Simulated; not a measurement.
## Bi2S3: what a change does to the field gradients

Base: a COD entry whose atoms were relaxed with PBE, the cell held.

```xyz
20
Lattice="11.3450 0.0000 0.0000 0.0000 3.9940 0.0000 0.0000 0.0000 11.1930" Properties=species:S:1:pos:R:3 pbc="T T T"
Bi    5.5210    0.9985    3.6385
Bi    0.1515    2.9955    9.2350
Bi   11.1935    0.9985    1.9580
Bi    5.8240    2.9955    7.5545
Bi    3.8432    2.9955    0.3581
Bi    1.8293    0.9985    5.9546
Bi    9.5157    2.9955    5.2384
Bi    7.5018    0.9985   10.8349
S     3.2272    0.9985    2.1508
S     2.4453    2.9955    7.7473
S     8.8997    0.9985    3.4457
S     8.1178    2.9955    9.0422
S     6.2372    2.9955    1.4457
S    10.7803    0.9985    7.0422
S     0.5647    2.9955    4.1508
S     5.1078    0.9985    9.7473
S     4.2880    2.9955    4.9672
S     1.3845    0.9985   10.5637
S     9.9605    2.9955    0.6293
S     7.0570    0.9985    6.2258
```

Sites (sets of like atoms) are named by element and the number of their first atom in this list.

Computed with an electronic-structure code: DFT, PBE, plane waves and PAW, scalar-relativistic, 420 eV cutoff, Γ-centred 3×7×3 k-points, Fermi–Dirac smearing 0.02 eV.

Gradients in 10²¹ V/m², for some of the sites:

```csv
site,atoms,V_zz base,η base,V_zz variant,η variant
Bi1,1,7.66,0.99,-8.01,0.95
Bi2,2,7.66,0.99,7.69,0.84
Bi3,3,7.66,0.99,-9.92,0.73
Bi4,4,7.66,0.99,-8.23,0.83
Bi5,5,-19.52,0.08,-19.73,0.08
Bi6,6,-19.52,0.08,-20.1,0.08
Bi7,7,-19.52,0.08,-17.45,0.11
S10,10,-2.67,0.34,-2.75,0.07
S11,11,-2.67,0.34,-2.46,0.51
S12,12,-2.67,0.34,-2.69,0.40
S15,15,4.24,0.94,3.72,0.88
S16,16,4.24,0.94,-3.93,0.96
S18,18,-8.90,0.16,-10.03,0.14
S19,19,-8.90,0.16,-8.54,0.06
```

(1) Which change was made?
A. volume scaled by 1.01, ions relaxed
B. z stretched by 2 %, ions relaxed
C. atom 3 (Bi) moved by 0.10 Å along (0.000, 0.000, 0.100) Å
D. volume scaled by 0.96, ions relaxed

Results:

(1) C. It leaves 20 symmetry-distinct sites where the base has 5, which no other option does. The largest change of V_zz along a kept axis is on Bi7, from -19.52 to -17.45. The whole tensor moves most on Bi3, by 3.21 along its most changed direction. In per cent, |V_zz| changes by -11 to +3 on Bi, -12 to +13 on S (all sites that start above 0.5, bar those whose gradient vanishes or changes sign or whose main axis turns by over 40°). Where |V_zz| stays above 0.1 and the axes keep their order, η moves most on S10, from 0.34 to 0.07. On Bi4, Bi3, Bi1, S16 the largest principal value lies along another axis in the second run, so the two V_zz can't be compared directly. The table leaves out 6 of the 20 sites, with |V_zz| up to 19.52; their tensors move by 0.14 at most along any direction. The statements above cover all sites.

Spin–orbit coupling is left out, which by the program's warning shifts gradients at and beside heavy atoms such as Bi by some per cent, and by up to a factor of two.
For the variant: The atoms aren't relaxed after the move (largest force 0.6 eV/Å).

Run times: 5 timed runs behind this (inputs of 20 atoms) took 2.5 to 4.9 min of wall time each (median 4.3 min), on 2 threads of Intel Xeon at 2.5 GHz (Skylake/Cascade Lake). Launch command: `dft run input.yaml --threads 2 --pin off --max-ram 5120MiB --backend cpu --events-out ev --progress --plain --runs-dir out`. The hosts were shared, and the program was a development build.
